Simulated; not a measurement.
**ZrGeS: strain energy, fitted**

ZrGeS, P4/nmm, a = 3.600 Å, c = 7.996 Å. The structure is a COD entry; whether it is the stable form wasn't checked. The program: PBEsol, PAW, 420 eV, Γ-centred 10×10×6 mesh on 6 atoms, Gaussian smearing 0.10 eV; no spin polarisation. Series: biaxial strain in the a-b plane, c and atoms relaxed; x is the strain in per cent. y is the free energy over the unstrained cell, V0 = 17.272 Å³/atom.

| x (%) | y (meV/atom) |
| --- | --- |
| -3.0 | ? |
| -2.0 | 12.77 |
| -1.0 | 3.12 |
| 0.0 | 0.00 |
| 1.0 | 2.99 |
| 2.0 | 11.63 |
| 3.0 | 25.48 |

Fit y = c2 x² + c3 x³ to the other rows, turn c2 into a modulus, and predict the missing energy.

Least squares on the rows shown. y = 3.0488 x² − 0.072343 x³. In eV per unit strain² c2 is 30.49; M is the biaxial modulus (E = M V0 ε²): 30.49 × 160.2 / (17.272) = 283 GPa. At x = -3.0 the fit asked for gives 29.39 meV/atom. The run gave 29.34 meV/atom, so the fit is 0.05 meV/atom too high, a small miss on the scale of the series.

Cost: 7 runs of about 10 core-minutes in all, on Arm Neoverse V2 (shared hosts).